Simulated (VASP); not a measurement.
# HBr (Cmc2_1) in VASP: single point with PBE

Aim: the single point of HBr with PBE.

All numbers are computed with VASP 6.6.1; they aren't measurements. Logs are shortened: lines on timing, memory, paths and dates and some standing lists are left out, and cuts for length are marked.

### 1 Starting point

Symmetry: Cmc2_1, No. 36, orthorhombic system. The conventional cell has a = 6.120 Å, b = 5.440 Å, c = 5.614 Å, α = 90.00°, β = 90.00°, γ = 90.00°. H (site symmetry m) is surrounded by 1 Br at 1.38 Å. Br (site symmetry m) has 1 H at 1.38 Å as nearest neighbours.

### 2 Single point, PBE

The input, INCAR:

```
SYSTEM = HBr
PREC     = Accurate       ! precision mode
ENCUT    = 520            ! plane-wave cutoff, eV
EDIFF    = 1E-6           ! SCF threshold, eV
ISMEAR   = -1             ! smearing method
SIGMA    = 0.02           ! smearing width, eV
LREAL    = .FALSE.        ! projectors in reciprocal space
LASPH    = .TRUE.         ! aspherical terms in the spheres
NELM     = 100            ! most SCF steps
ALGO     = Normal         ! electronic algorithm
ISIF     = 2              ! what is computed and relaxed
LWAVE    = .FALSE.        ! write WAVECAR
LCHARG   = .FALSE.        ! write CHGCAR
GGA      = PE             ! functional
NBANDS   = 16             ! bands
```

The input, KPOINTS:

```
regular mesh
0
G
  6 6 4
  0 0 0
```

The input, POSCAR:

```
HBr
1.0
    3.0600000000     -2.7200000000      0.0000000000
    3.0600000000      2.7200000000      0.0000000000
    0.0000000000      0.0000000000      5.6140000000
H Br
2 2
Direct
    0.9250000000      0.0750000000      0.8210000000
    0.0750000000      0.9250000000      0.3210000000
    0.7500000000      0.2500000000      0.0000000000
    0.2500000000      0.7500000000      0.5000000000
```

Potentials or basis: VASP PAW PBE potentials, release 64 (H, Br).

Run with:

```console
$ cat potpaw_PBE.64/H/POTCAR potpaw_PBE.64/Br/POTCAR > POTCAR
$ mpirun -np 1 vasp_std > vasp.out
```

OUTCAR:

```text
SYSTEM = HBr
   PREC = Accurate
   ENCUT = 520
   EDIFF = 1E-6
   ISMEAR = -1
   LREAL = .FALSE.
   LASPH = .TRUE.
   NELM = 100
   ISIF = 2
   GGA = PE

 ion  position               nearest neighbor table
   1  0.925  0.075  0.821-   3 1.38
   2  0.075  0.925  0.321-   4 1.38
   3  0.750  0.250  0.000-   1 1.38
   4  0.250  0.750  0.500-   2 1.38

  LATTYP: Found a base centered orthorhombic cell.
 ALAT       =     5.4400000000
 B/A-ratio  =     1.1250000000
 C/A-ratio  =     1.0319852941

  Lattice vectors:

 A1 = (  -3.0600000000,  -2.7200000000,   0.0000000000)
 A2 = (   3.0600000000,  -2.7200000000,   0.0000000000)
 A3 = (   0.0000000000,   0.0000000000,   5.6140000000)

Analysis of symmetry for initial positions (statically):
=====================================================================
 Subroutine PRICEL returns:
 Original cell was already a primitive cell.

 Routine SETGRP: Setting up the symmetry group for a
 base centered orthorhombic supercell.

 Subroutine GETGRP returns: Found  4 space group operations
 (whereof  2 operations were pure point group operations)
 out of a pool of  8 trial point group operations.

The static configuration has the point symmetry C_1h.
 The point group associated with its full space group is C_2v.

Analysis of symmetry for dynamics (positions and initial velocities):
=====================================================================
 Subroutine PRICEL returns:
 Original cell was already a primitive cell.

 Routine SETGRP: Setting up the symmetry group for a
 base centered orthorhombic supercell.

 Subroutine GETGRP returns: Found  4 space group operations
 (whereof  2 operations were pure point group operations)
 out of a pool of  8 trial point group operations.

The dynamic configuration has the point symmetry C_1h.
 The point group associated with its full space group is C_2v.

 Subroutine INISYM returns: Found  4 space group operations
 (whereof  2 operations are pure point group operations),
 and found     1 'primitive' translations

----------------------------------------------------------------------------------------

                                     Primitive cell

  volume of cell :      93.4529

  direct lattice vectors                    reciprocal lattice vectors
     3.060000000 -2.720000000  0.000000000     0.163398693 -0.183823529  0.000000000
     3.060000000  2.720000000  0.000000000     0.163398693  0.183823529  0.000000000
     0.000000000  0.000000000  5.614000000     0.000000000  0.000000000  0.178126113

  length of vectors
     4.094142157  4.094142157  5.614000000     0.245947602  0.245947602  0.178126113

  position of ions in fractional coordinates (direct lattice)
     0.925000000  0.075000000  0.821000000
     0.075000000  0.925000000  0.321000000
     0.750000000  0.250000000  0.000000000
     0.250000000  0.750000000  0.500000000

  ion indices of the primitive-cell ions
   primitive index   ion index
                 1           1
                 2           2
                 3           3
                 4           4

----------------------------------------------------------------------------------------

 KPOINTS: regular mesh

Automatic generation of k-mesh.
 Grid dimensions read from file:
 generate k-points for:    6    6    4

 Generating k-lattice:

  Cartesian coordinates                     Fractional coordinates (reciprocal lattice)
     0.027233115 -0.030637255  0.000000000     0.166666667 -0.000000000  0.000000000
     0.027233115  0.030637255  0.000000000    -0.000000000  0.166666667  0.000000000
     0.000000000  0.000000000  0.044531528     0.000000000  0.000000000  0.250000000

  Length of vectors
     0.040991267  0.040991267  0.044531528

  Shift w.r.t. Gamma in fractional coordinates (k-lattice)
     0.000000000  0.000000000  0.000000000

 Subroutine IBZKPT returns following result:
 ===========================================

 Found     39 irreducible k-points:

 Following reciprocal coordinates:
            Coordinates               Weight
  0.000000  0.000000  0.000000      1.000000
  0.166667 -0.000000  0.000000      4.000000
  0.333333 -0.000000  0.000000      4.000000
  0.500000  0.000000  0.000000      2.000000
  0.166667  0.166667  0.000000      2.000000
  0.333333  0.166667  0.000000      4.000000
[... 16 lines left out ...]
  0.333333  0.333333  0.250000      4.000000
  0.500000  0.333333  0.250000      8.000000
 [... further k-points ...]
   k-points           NKPTS =     39   k-points in BZ     NKDIM =     39   number of bands    NBANDS=     16
   number of dos      NEDOS =    301   number of ions     NIONS =      4
   total plane-waves  NPLWV =  37800
   dimension x,y,z NGX =    30 NGY =   30 NGZ =   42
   dimension x,y,z NGXF=    60 NGYF=   60 NGZF=   84
   ions per type =               2   2
   NGX,Y,Z   is equivalent  to a cutoff of  12.18, 12.18, 12.44 a.u.
   NGXF,Y,Z  is equivalent  to a cutoff of  24.36, 24.36, 24.87 a.u.
 SYSTEM =  HBr
   PREC   = accura    normal or accurate (medium, high low for compatibility)
   ISTART =      0    job   : 0-new  1-cont  2-samecut
   ICHARG =      2    charge: 1-file 2-atom 10-const
   ISPIN  =      1    spin polarized calculation?
   LNONCOLLINEAR =      F non collinear calculations
   LSORBIT =      F    spin-orbit coupling
   LASPH  =      T    aspherical Exc in radial PAW
   ENCUT  =  520.0 eV  38.22 Ry    6.18 a.u.   7.61  7.61 10.44*2*pi/ulx,y,z
   NELM   =    100;   NELMIN=  2; NELMDL= -5     # of ELM steps
   EDIFF  = 0.1E-05   stopping-criterion for ELM
   LREAL  =      F    real-space projection
   EDIFFG = 0.1E-04   stopping-criterion for IOM
   NSW    =      0    number of steps for IOM
   IBRION =     -1    ionic relax: 0-MD 1-quasi-New 2-CG
   NFREE  =      0    steps in history (QN), initial steepest desc. (CG)
   ISIF   =      2    stress and relaxation
   ISYM   =      2    0-nonsym 1-usesym 2-fastsym
   POTIM  = 0.5000    time-step for ionic-motion
   TEBEG  =    0.0;   TEEND  =   0.0 temperature during run
   PSTRESS=    0.0 pullay stress
   NELECT =      16.0000    total number of electrons
   NUPDOWN=      -1.0000    fix difference up-down
   EMIN   =  10.00;   EMAX   =-10.00  energy-range for DOS
   EFERMI =   0.00;   METHOD = LEGACY
   ISMEAR =    -1;   SIGMA  =   0.02  broadening in eV -4-tet -1-fermi 0-gaus
   EFERMI_NEDOS =   21; number of points for ismear=-14 and -15
   IALGO  =     38    algorithm
   IMIX   =      4    mixing-type and parameters
     AMIX     =   0.40;   BMIX     =  1.00
     AMIX_MAG =   1.60;   BMIX_MAG =  1.00
  volume/ion in A,a.u.               =      23.36       157.66
  Fermi-wavevector in a.u.,A,eV,Ry     =   0.909042  1.717840 11.243273  0.826357
  Thomas-Fermi vector in A             =   2.033040
   LORBIT       =      0    0 simple, 1 ext, 2 COOP (PROOUT), +10 PAW based schemes
   GGA     = PE    functional components
   LHFCALC =     F    Hartree Fock is set to
   AEXX    =    0.0000 exact exchange contribution
   IVDW    =     0    specifies the selected vdW correction
   LEPSILON=     F    determine dielectric tensor
   LRPA    =     F    only Hartree local field effects (RPA)
 non-spin polarized calculation
  energy-cutoff  :      520.00
  volume of cell :       93.45
 maximum number of plane-waves:      2534
   NGX = 15   NGY = 15   NGZ = 21

 number of electron      15.9999996 magnetization

 Free energy of the ion-electron system (eV)
  ---------------------------------------------------
  ext. energy  EPLUGINS =         0.00000000
  ---------------------------------------------------
  free energy    TOTEN  =       -10.89214591 eV

  energy without entropy =      -10.89214591  energy(sigma->0) =      -10.89214591

 E-fermi :  -1.6070     XC(G=0):  -7.0955

 val. band max:       -1.9944650724   @ k =   0.0000   0.0000   0.0000
 cond. band min:       2.7756067113   @ k =   0.0000   0.0000   0.0000
 fundamental gap:      4.7700717837
 Fermi energy:        -1.6070403176

 k-point     1 :       0.0000    0.0000    0.0000
  band No.  band energies     occupation
      1     -16.3078      2.00000
      2     -15.7621      2.00000
      3      -6.8957      2.00000
      4      -6.1199      2.00000
      5      -2.6450      2.00000
      6      -2.5069      2.00000
[... 8 lines left out ...]
     15       9.7867      0.00000
     16      10.3538      0.00000

 k-point     2 :       0.1667   -0.0000    0.0000
  band No.  band energies     occupation
      1     -16.2605      2.00000
      2     -15.7721      2.00000
      3      -6.8564      2.00000
      4      -6.1585      2.00000
      5      -2.8432      2.00000
      6      -2.7000      2.00000
[... 8 lines left out ...]
     15       9.6958      0.00000
     16       9.8410      0.00000

 k-point     3 :       0.3333   -0.0000    0.0000
  band No.  band energies     occupation
      1     -16.1480      2.00000
      2     -15.8093      2.00000
      3      -6.7860      2.00000
      4      -6.2318      2.00000
      5      -3.2688      2.00000
      6      -3.0872      2.00000
[... 8 lines left out ...]
     15       9.0202      0.00000
     16       9.4394      0.00000

 k-point     4 :       0.5000    0.0000    0.0000
  band No.  band energies     occupation
      1     -16.0714      2.00000
      2     -15.8479      2.00000
      3      -6.7585      2.00000
      4      -6.2631      2.00000
      5      -3.4580      2.00000
      6      -3.2727      2.00000
[... 8 lines left out ...]
     15       8.7298      0.00000
     16       9.1623      0.00000

 k-point     5 :       0.1667    0.1667    0.0000
  band No.  band energies     occupation
      1     -16.2375      2.00000
      2     -15.7567      2.00000
      3      -6.8101      2.00000
      4      -6.2505      2.00000
      5      -2.7017      2.00000
      6      -2.6261      2.00000
[... 8 lines left out ...]
     15       9.9531      0.00000
     16      10.2791      0.00000

 k-point     6 :       0.3333    0.1667    0.0000
  band No.  band energies     occupation
      1     -16.1466      2.00000
      2     -15.7710      2.00000
      3      -6.7352      2.00000
      4      -6.3470      2.00000
      5      -3.2276      2.00000
      6      -2.9394      2.00000
[... 8 lines left out ...]
     15       9.8409      0.00000
     16       9.9049      0.00000
[... 267 lines left out ...]
 k-point    21 :      -0.3333    0.1667    0.2500
  band No.  band energies     occupation
      1     -16.0499      2.00000
      2     -15.8675      2.00000
      3      -6.7699      2.00000
      4      -6.3848      2.00000
      5      -3.2037      2.00000
      6      -3.0759      2.00000
[... 8 lines left out ...]
     15       9.1455      0.00000
     16       9.8721      0.00000

 k-point    22 :      -0.1667    0.1667    0.2500
  band No.  band energies     occupation
      1     -16.1403      2.00000
      2     -15.8586      2.00000
      3      -6.7744      2.00000
      4      -6.2832      2.00000
      5      -3.0174      2.00000
      6      -2.8172      2.00000
[... 8 lines left out ...]
     15       9.8804      0.00000
     16      10.2610      0.00000

 k-point    23 :       0.3333    0.3333    0.2500
  band No.  band energies     occupation
      1     -16.0426      2.00000
      2     -15.7985      2.00000
      3      -6.6085      2.00000
      4      -6.4976      2.00000
      5      -3.5179      2.00000
      6      -3.0435      2.00000
[... 8 lines left out ...]
     15       9.9357      0.00000
     16      10.1198      0.00000

 k-point    24 :       0.5000    0.3333    0.2500
  band No.  band energies     occupation
      1     -15.9921      2.00000
      2     -15.8068      2.00000
      3      -6.6643      2.00000
      4      -6.4888      2.00000
      5      -3.6253      2.00000
      6      -3.0900      2.00000
[... 8 lines left out ...]
     15      10.1945      0.00000
     16      10.6667      0.00000

 [... further k-points ...]

------------------------ aborting loop because EDIFF is reached ----------------------------------------

  FORCE on cell =-STRESS in cart. coord.  units (eV):
  Direction    XX          YY          ZZ          XY          YZ          ZX
  --------------------------------------------------------------------------------------
  -------------------------------------------------------------------------------------
  Total        0.5890309      2.6540304      2.8571095      0.0000000      0.0000000      0.0000000
  in kB       10.0984773     45.5012930     48.9829273      0.0000000      0.0000000      0.0000000
  external PRESSURE =      34.8608992 kB  Pullay stress =       0.0000000 kB

 VOLUME and BASIS-vectors are now :
 -----------------------------------------------------------------------------
  energy-cutoff  :      520.00
  volume of cell :       93.45
      direct lattice vectors                 reciprocal lattice vectors
     3.060000000 -2.720000000  0.000000000     0.163398693 -0.183823529  0.000000000
     3.060000000  2.720000000  0.000000000     0.163398693  0.183823529  0.000000000
     0.000000000  0.000000000  5.614000000     0.000000000  0.000000000  0.178126113

 POSITION                                       TOTAL-FORCE (eV/Angst)
 -----------------------------------------------------------------------------------
      3.06000     -2.31200      4.60909         0.000000     -1.183557     -1.234676
      3.06000      2.31200      1.80209         0.000000      1.183557     -1.234676
      3.06000     -1.36000      0.00000         0.000000      1.180094      1.234676
      3.06000      1.36000      2.80700         0.000000     -1.180094      1.234676
 -----------------------------------------------------------------------------------
    total drift:                               -0.000000      0.000000     -0.000323

  FREE ENERGIE OF THE ION-ELECTRON SYSTEM (eV)
  ---------------------------------------------------
  free  energy   TOTEN  =       -10.8921459081 eV

  energy  without entropy=      -10.8921459081  energy(sigma->0) =      -10.89214591
```

It took 36 s on 1 thread of Intel Xeon Platinum 8259CL at 2.50GHz (Skylake/Cascade Lake), shared host; peak memory 0.21 GiB.

What came out:

```
Free energy            : -10.8921 eV
Pressure               : 3.5 GPa
Largest force          : 1.710 eV/Å
Band gap on the k mesh : 4.77 eV, direct
```

Forces in eV/Å, atoms in the order of the input:
```
H    0.000 -1.184 -1.235
H    0.000  1.184 -1.235
Br   0.000  1.180  1.235
Br   0.000 -1.180  1.235
```

Stress tensor (GPa, compression positive):
```
1.01 0.00 0.00
0.00 4.55 0.00
0.00 0.00 4.90
```

Levels at points of the mesh, in eV from the valence-band top:
```csv
k point,band 5,band 6,band 7,band 8,band 9,band 10,band 11,band 12
"(0.00, 0.00, 0.00)",-0.65,-0.51,-0.45,0.00,4.77,6.27,6.98,8.18
"(0.50, 0.00, 0.00)",-1.46,-1.28,-0.49,-0.42,6.83,7.01,8.65,8.76
"(0.50, 0.50, 0.00)",-1.89,-1.05,-0.78,-0.63,5.38,5.52,6.89,7.98
"(0.00, 0.00, 0.50)",-0.88,-0.88,-0.26,-0.26,6.93,6.93,7.90,7.90
"(0.50, 0.00, 0.50)",-1.11,-1.11,-0.31,-0.31,5.84,5.84,8.60,8.60
"(0.50, 0.50, 0.50)",-1.33,-1.33,-1.14,-1.14,6.62,6.62,8.57,8.57
```

Caveat: forces of over 1 eV/Å show positions far from the minimum, so gaps and moduli don't describe the material at rest. PBE gaps usually lie below the measured ones, often by a third to a half.
